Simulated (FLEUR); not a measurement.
Here is a FLEUR MaX-R8.1 (later development tree) calculation.

File inp.xml:

```xml
<?xml version="1.0" encoding="UTF-8" standalone="no"?>
<fleurInput fleurInputVersion="0.39">
   <comment>
      In2Au                                                                                               
   </comment>
   <calculationSetup>
      <cutoffs Kmax="5.0" Gmax="25.0" GmaxXC="25.0" numbands="0"/>
      <scfLoop itmax="60" minDistance="0.00001" maxIterBroyd="15" imix="Anderson" alpha="0.05" precondParam="0.0" spinf="2.0" sdNocoIR="T"/>
      <coreElectrons ctail="T" frcor="F" kcrel="0" coretail_lmax="0"/>
      <xcFunctional name="pbe" relativisticCorrections="F"/>
      <magnetism jspins="1"/>
      <soc l_soc="F" theta="0.0" phi="0.0" spav="F"/>
      <expertModes spex="0" secvar="F"/>
      <geometryOptimization l_f="F" forcealpha="1.0" forcemix="BFGS" epsdisp="0.00001" epsforce="0.00001"/>
      <ldaU l_linMix="F" mixParam="0.05" spinf="1.0"/>
   </calculationSetup>
   <cell>
      <bzIntegration valenceElectrons="61.0" mode="hist" fermiSmearingEnergy="0.00183747">
         <kPointListSelection listName="default-1"/>
         <!-- k-points included here -->
         <xi:include xmlns:xi="http://www.w3.org/2001/XInclude" href="kpts.xml"> </xi:include>
      </bzIntegration>
      <!-- symmetry operations included here -->
      <xi:include xmlns:xi="http://www.w3.org/2001/XInclude" href="sym.xml"> </xi:include>
      <bulkLattice scale="1.0">
         <bravaisMatrix>
            <row-1>    0.0000000000000000     6.1434996310745991     6.1434996310745991</row-1>
            <row-2>    6.1434996310745991     0.0000000000000000     6.1434996310745991</row-2>
            <row-3>    6.1434996310745991     6.1434996310745991     0.0000000000000000</row-3>
         </bravaisMatrix>
      </bulkLattice>
   </cell>
   <atomSpecies>
      <species name="Gold (Au)" element="Au" atomicNumber="79">
         <mtSphere radius="2.37" gridPoints="791" logIncrement="0.017"/>
         <atomicCutoffs lmax="12" lnonsphr="8"/>
         <electronConfig flipSpins="F">
            <coreConfig>(1s1/2) (2s1/2) (2p1/2) (2p3/2) (3s1/2) (3p1/2) (3p3/2) (4s1/2) (3d3/2) (3d5/2) (4p1/2) (4p3/2) (4d3/2) (4d5/2) (4f5/2) (4f7/2)</coreConfig>
            <valenceConfig>(5s1/2) (5p1/2) (5p3/2) (6s1/2) (5d3/2) (5d5/2)</valenceConfig>
            <stateOccupation state="(6s1/2)" spinUp="0.500000" spinDown="0.500000"/>
         </electronConfig>
         <energyParameters s="6" p="6" d="5" f="5"/>
         <lo type="SCLO" l="0" n="5" eDeriv="0"/>
         <lo type="SCLO" l="1" n="5" eDeriv="0"/>
         <lo type="SCLO" l="1" n="5" eDeriv="1"/>
         <lo type="SCLO" l="2" n="5" eDeriv="2"/>
         <lo type="SCLO" l="3" n="5" eDeriv="2"/>
      </species>
      <species name="Indium (In)" element="In" atomicNumber="49">
         <mtSphere radius="2.51" gridPoints="837" logIncrement="0.015"/>
         <atomicCutoffs lmax="13" lnonsphr="8"/>
         <electronConfig flipSpins="F">
            <coreConfig>(1s1/2) (2s1/2) (2p1/2) (2p3/2) (3s1/2) (3p1/2) (3p3/2) (3d3/2) (3d5/2)</coreConfig>
            <valenceConfig>(4s1/2) (4p1/2) (4p3/2) (5s1/2) (4d3/2) (4d5/2) (5p1/2) (5p3/2)</valenceConfig>
            <stateOccupation state="(5p1/2)" spinUp="0.166667" spinDown="0.166667"/>
            <stateOccupation state="(5p3/2)" spinUp="0.333333" spinDown="0.333333"/>
         </electronConfig>
         <energyParameters s="5" p="5" d="4" f="4"/>
         <lo type="SCLO" l="0" n="4" eDeriv="0"/>
         <lo type="SCLO" l="1" n="4" eDeriv="0"/>
         <lo type="SCLO" l="1" n="4" eDeriv="1"/>
         <lo type="SCLO" l="2" n="4" eDeriv="2"/>
         <lo type="SCLO" l="3" n="4" eDeriv="2"/>
      </species>
   </atomSpecies>
   <atomGroups>
      <atomGroup species="Gold (Au)">
         <relPos label="                   1">.0000000000 .0000000000 .0000000000</relPos>
         <force calculate="T" relaxXYZ="TTT"/>
      </atomGroup>
      <atomGroup species="Indium (In)">
         <relPos label="                   2">-1.000/4.000 -1.000/4.000 -1.000/4.000</relPos>
         <relPos label="                   3">1.000/4.000 1.000/4.000 1.000/4.000</relPos>
         <force calculate="T" relaxXYZ="TTT"/>
      </atomGroup>
   </atomGroups>
   <output dos="F" band="F" slice="F">
      <checks vchk="F" cdinf="F"/>
      <bandDOS minEnergy="-.5*Htr" maxEnergy="0.5*Htr" sigma="0.015" storeEVData="T"/>
      <vacuumDOS vacdos="F" integ="F" star="F" nstars="0" locx1="0.0" locy1="0.0" locx2="0.0" locy2="0.0" nstm="0" tworkf="0.0"/>
      <unfoldingBand unfoldBand="F" supercellX="1" supercellY="1" supercellZ="1"/>
      <plotting iplot="0" polar="F">
         <plot TwoD="T" vec1="  1.0  0.0  0.0" vec2="  0.0  1.0  0.0" vec3="  0.0  0.0  1.0" zero="  0.0  0.0  0.0" file="plot"/>
      </plotting>
      <chargeDensitySlicing numkpt="0" minEigenval="0.0" maxEigenval="0.0" nnne="0" pallst="F"/>
      <specialOutput eonly="F"/>
      <moessbauerParams electricFieldGradient="T" isomerShift="T" coreHyperfine="T" valenceHyperfine="T"/>
      <magneticCircularDichroism mcd="F" energyLo="-10.0" energyUp="0.0"/>
   </output>
  <!-- We include the file relax.xml here to enable relaxations (see documentation) -->
  <xi:include xmlns:xi="http://www.w3.org/2001/XInclude" href="relax.xml"> <xi:fallback/> </xi:include>
</fleurInput>
```

crystal.txt

```
In2Au
&input cartesian=F /
0.0000000000  3.2510000000  3.2510000000
3.2510000000  0.0000000000  3.2510000000
3.2510000000  3.2510000000  0.0000000000
1.8897261246
1.0 1.0 1.0

3
79 0.0000000000  0.0000000000  0.0000000000
49 0.7500000000  0.7500000000  0.7500000000
49 0.2500000000  0.2500000000  0.2500000000

&kpt div1=7 div2=7 div3=7 gamma=T /
```

Potentials or basis: all-electron, FLAPW.

Command:

```bash
$ inpgen -f crystal.txt -profile precise
$ # inp.xml edited to the form shown
$ fleur_MPI
```

Q: Estimate the band gap on the k mesh.

A: None (metal or under the smearing width).

Core levels (eV from the Fermi level):
| atom | levels |
| --- | --- |
| 1 Au | 1s1/2 -80656.0, 2s1/2 -14218.2, 2p1/2 -13632.1, 2p3/2 -11796.2, 3s1/2 -3354.5, 3p1/2 -3091.5, 3p3/2 -2686.4, 4s1/2 -727.1, 3d3/2 -2250.7, 3d5/2 -2163.6, 4p1/2 -615.0, 4p3/2 -517.8, 4d3/2 -334.6, 4d5/2 -316.6, 4f5/2 -81.7, 4f7/2 -77.9 |
| 2 In | 1s1/2 -27733.2, 2s1/2 -4148.0, 2p1/2 -3867.9, 2p3/2 -3657.0, 3s1/2 -783.9, 3p1/2 -670.9, 3p3/2 -632.8, 3d3/2 -433.0, 3d5/2 -425.2 |
| 3 In | 1s1/2 -27733.2, 2s1/2 -4148.0, 2p1/2 -3867.9, 2p3/2 -3657.0, 3s1/2 -783.9, 3p1/2 -670.9, 3p3/2 -632.8, 3d3/2 -433.0, 3d5/2 -425.2 |

The run has no spin-orbit coupling, so splittings on Au are missing.

Time and hardware: the PBE single point behind this (3 atoms in its input) took 3.4 min of wall time on one thread of Arm Neoverse V2. Launch command: `inpgen -f crystal.txt -profile precise; fleur_MPI`. The host was shared with other jobs.
